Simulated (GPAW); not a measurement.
Set up this calculation in GPAW 26.7.0, as an ASE script.

| Item | Value |
| --- | --- |
| Task | dielectric tensor |
| Functional | BLYP |
| Potentials or basis | PAW data sets generated in the run's folder for this functional |
| Cutoff | 400 eV |
| Basis | pw |
| k mesh | 7 × 7 × 7 |
| Occupations | fermi-dirac, width 0.001 eV |
| Spin | no spin polarisation |
| Response ecut | 60 eV |
| Maxiter | 150 |
| Response k mesh | 21 × 21 × 21 |
| Response bands | 28 |
| Kernels | ["RPA", "ALDA", "ALDA_X"] |
| Coarser k mesh | 15 × 15 × 15 |
| Eigensolver | davidson niter=2 |

AlP:

```
P Al
1.0
     0.00000    2.72550    2.72550
     2.72550    0.00000    2.72550
     2.72550    2.72550    0.00000
P Al
1 1
Direct
  0.75000 0.75000 0.75000
  0.00000 0.00000 0.00000
```

One way to write it, as run:

run.py

```python
import numpy as np
from ase import Atoms
from ase.dft.bandgap import bandgap
from ase.io import write
from gpaw import GPAW, PW, setup_paths
from gpaw.response.df import DielectricFunction

setup_paths.insert(0, '.')

atoms = Atoms(['P', 'Al'],
              cell=[[0.0, 2.7255, 2.7255],
                    [2.7255, 0.0, 2.7255],
                    [2.7255, 2.7255, 0.0]],
              scaled_positions=[[0.75, 0.75, 0.75],
                                [0.0, 0.0, 0.0]],
              pbc=True)

calc = GPAW(mode=PW(400),
            xc='BLYP',
            kpts={'size': (7, 7, 7), 'gamma': True},
            occupations={'name': 'fermi-dirac', 'width': 0.001},
            nbands=11,
            convergence={'density': 1e-06},
            eigensolver={'name': 'davidson', 'niter': 2},
            maxiter=150,
            txt='gpaw.txt')
atoms.calc = calc
energy = atoms.get_potential_energy()
calc.write('gs.gpw')
write('result.traj', atoms)
print(f'Energy: {energy:.6f} eV')
print('Fermi level:', round(calc.get_fermi_level(), 4), 'eV')
print(f'Gap: {bandgap(calc)[0]:.4f} eV, direct: {bandgap(calc, direct=True)[0]:.4f} eV')

for size in [(15, 15, 15), (21, 21, 21)]:
    name = 'x'.join(str(n) for n in size)
    dense = calc.fixed_density(kpts={'size': size, 'gamma': True},
                               nbands=34, convergence={'bands': 28, 'eigenstates': 1e-7},
                               update_fermi_level=True, txt=f'dense-{name}.txt')
    dense.write(f'{name}.gpw', mode='all')
    df = DielectricFunction(f'{name}.gpw', frequencies=np.array([0.0]), hilbert=False, eta=0.001,
                            ecut=60, nbands=28, intraband=False, txt=f'df-{name}.txt')
    for xc in ['RPA', 'ALDA', 'ALDA_X']:
        for direction in ['x', 'y', 'z', [0, 1, 1], [1, 0, 1], [1, 1, 0]]:
            e0, e = df.get_macroscopic_dielectric_constant(xc=xc, direction=direction)
            print(f'{name} {xc} {direction}: {e0:.4f} without, {e:.4f} with local fields')
```

Potentials or basis: PAW data sets generated in the run's folder for this functional, pw.

Run with:

```sh
$ gpaw-setup -f BLYP Al P
$ OMP_NUM_THREADS=1 python run.py
```

It gave:

- Band gap on the k mesh: 1.95 eV, indirect (least direct gap 3.45 eV)
- Electronic dielectric tensor (diagonal): 7.11

Caveat: the long-wavelength limit can be off by a per cent or two; an odd mesh through Γ misses points on the zone boundary, where band edges often lie.

Run time: 6.5 min on 1 thread of Arm Neoverse N1, with other jobs on the host, peak memory 0.61 GiB.
